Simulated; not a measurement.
Runs of the program on SrAs2Ru2. It takes space group I4/mmm (No. 139, tetragonal). The conventional cell has a = 4.175 Å, b = 4.175 Å, c = 11.401 Å, α = 90.00°, β = 90.00°, γ = 90.00°. Around Ru (site symmetry -4m2) lie 4 As at 2.42 Å. Around Sr (site symmetry 4/mmm) lie 8 As at 3.37 Å and 8 Ru at 3.53 Å. Around As (site symmetry 4mm) lie 4 Ru at 2.42 Å. The cell is a database's computed one.

```csv
task,level,spin,cell,points for each segment of the path,gap on the mesh (eV),pressure (GPa),relaxed volume (Å³/atom),largest force (eV/Å)
relaxation of cell and atoms,r2SCAN+D4,off,relaxed,-,none,0.0,19.59,-
relaxation of cell and atoms,r2SCAN+D3(BJ),off,relaxed,-,none,0.0,(a),-
band structure,r2SCAN,off,as given,14,none,-0.3,-,0.04
relaxation of cell and atoms,r2SCAN,off,relaxed,-,none,0.0,19.86,0.01
relaxation of cell and atoms,r2SCAN+rVV10,off,relaxed,-,none,0.0,(b),-
band structure,r2SCAN,"SOC, no magnetisation",as given,14,none,-0.3,-,0.03
relaxation of cell and atoms,r2SCAN+D3(BJ)-ATM,off,relaxed,-,none,0.0,19.53,-
```

Alike in all rows: potentials or basis built-in PAW; k mesh 9 × 9 × 9; cutoff (eV) 500; smearing fermi-dirac 0.05 eV.

Problem. Estimate the missing entries.

Solution. (a) 19.37; (b) 19.50.

Caveats: the PAW data sets come from PBE, with cores solved anew for the run's functional, which leaves a small shift of forces and pressure; the plane-wave basis is chosen anew once the cell has moved, so the energies of steps on either side of that aren't comparable (some runs); pairwise dispersion overbinds metals, which lowers pressure and volume (some runs); the dispersion damping was fitted for another functional or another form of the correction (some runs).

A k mesh can miss the band edges, and rows without SOC leave out spin-orbit coupling on As, Ru, Sr.

A gap of «none» marks a metal or a gap under the smearing width.

Time and hardware: 7 timed runs behind this (inputs of 5 atoms) took 16 s to 2.3 min of wall time each (median 1.8 min), on 2 threads of AMD EPYC 9R45 (Zen 5) or Intel Xeon Platinum 8488C (Sapphire Rapids). Of these: r2SCAN band structure, 16 s; r2SCAN+D4 cell relaxation, 80 s; r2SCAN cell relaxation, 1.8 min; r2SCAN+D3(BJ) cell relaxation, 1.9 min; r2SCAN band structure with spin-orbit coupling, 2.3 min. This isn't a like-for-like benchmark. The hosts were shared, and the program was a development build.
